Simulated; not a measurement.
CaMn2P2:

```
Mn Ca P
1.0
     3.79455    0.00000    0.00000
    -1.89728    3.28618    0.00000
     0.00000    0.00000    6.78174
Mn Ca P
2 1 2
Direct
  0.66667 0.33333 0.38335
  0.33333 0.66667 0.61665
  0.00000 0.00000 0.00000
  0.33333 0.66667 0.28199
  0.66667 0.33333 0.71801
```

The cell is a database's computed one.

```yaml
Program: an electronic-structure code
Task: relaxation of cell and atoms
Functional: PBEsol
Potentials_or_basis: built-in PAW
Cutoff: "420 eV (not typed: the program's choice for these potentials)"
k_mesh: 6 × 6 × 3
Occupations: fermi-dirac, width 0.05 eV
Spin: collinear spin, ferromagnetic start
Starting_moments: "[4.0, 4.0, 0.0, 0.0, 0.0] μB"
```

At the start: volume 16.91 Å³/atom.

**Question.** How do energy, volume and symmetry change on relaxing?

**Answer.** It ends after 7 steps and the volume is 16.10 Å³/atom (-4.8 %); space group P-3m1 (No. 164, to 0.05 Å); moment 3.33 μB per cell.

Step by step:
| step | energy change (eV) | largest force (eV/Å) | volume (Å³) |
| --- | --- | --- | --- |
| 1 | 0.0000 | 0.3214 | 84.57 |
| 2 | -0.0540 | 0.3660 | 80.92 |
| 3 | -0.0682 | 0.0885 | 80.58 |
| 4 | -0.0699 | 0.0350 | 80.57 |
| 5 | -0.0702 | 0.0098 | 80.51 |
| 6 | -0.0702 | 0.0010 | 80.52 |
| 7 | -0.0697 | 0.0010 | 80.52 |

Final structure:
```
Mn Ca P
1.0
     3.72890    0.00000    0.00000
    -1.86445    3.22932    0.00000
     0.00000    0.00000    6.68638
Mn Ca P
2 1 2
Cartesian
  1.8644 1.0764 2.5614
  0.0000 2.1529 4.1250
  0.0000 0.0000 0.0000
  0.0000 2.1529 1.8974
  1.8644 1.0764 4.7890
```

Caveat: the plane-wave basis is chosen anew once the cell has moved, so the energies of steps on either side of that aren't comparable; only a ferromagnetic start was run, and an antiferromagnetic order may lie lower in energy; the PAW data sets come from PBE, with cores solved anew for the run's functional, which leaves a small shift of forces and pressure.

The PBEsol cell relaxation behind this (5 atoms in its input) took 32 s (wall time) on 2 threads of Arm Neoverse V1, with a peak memory of 0.44 GiB. The command was `dft run input.yaml --threads 2 --pin off --max-ram 5632MiB --backend cpu --events-out ev --progress --plain --runs-dir out`. The host was shared, and the program was a development build.
